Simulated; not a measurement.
## RbH: the gap from level to level

A database entry relaxed whole under PBEsol at zero pressure (Fm-3m, No. 225):

```xyz
2
Lattice="0.0000 2.9618 2.9618 2.9618 0.0000 2.9618 2.9618 2.9618 0.0000" Properties=species:S:1:pos:R:3 pbc="T T T"
Rb    0.0000    0.0000    0.0000
H     2.9618    2.9618    2.9618
```

Its volume is 25.98 Å³ an atom, -5.5 % against the entry's 27.50, which is old or was flagged in a check.

Single points on this cell with plane-wave PAW DFT (hybrids 420 eV; fermi-dirac occupations of width 0.020 eV; no moments): HSE06 on a 8×8×8 Γ-centred mesh; PBE0 on a 8×8×8 Γ-centred mesh. A PBEsol run on the same cell placed the band edges, to judge whether these meshes hold them.

Task: What does each level give for gap and charges?

Result: The runs give:

```json
{"level": "HSE06", "gap (eV), or kind": "3.90", "pressure (GPa)": "0.6", "Bader charge of Rb (e)": "+0.77", "Bader charge of H (e)": "-0.77"}
{"level": "PBE0", "gap (eV), or kind": "4.61", "pressure (GPa)": "0.6", "Bader charge of Rb (e)": "+0.77", "Bader charge of H (e)": "-0.77"}
```

PBE0 keeps its exact exchange at long range, where HSE06 screens it, and its gap is wider by 0.72 eV on their common mesh.

Caveats: the relaxation kept the start's symmetry; HSE06 is read on its mesh and at the zone's corners, PBE0 on its mesh alone; the relaxed cell lies far from the entry, by an error of the functional or of the entry; hybrid pressures are good to a few tenths of a GPa; pressure is positive in compression.

Time and hardware: 4 timed runs behind this (inputs of 2 atoms) took 3.3 s to 2 min of wall time each, on 2 threads of Intel Xeon Platinum 8259CL (Skylake/Cascade Lake). Launch command: `dft run input.yaml --threads 2 --pin off --max-ram 5632MiB --backend cpu --events-out ev --progress --plain --runs-dir out`. The hosts were shared with other jobs. The program was a development build.
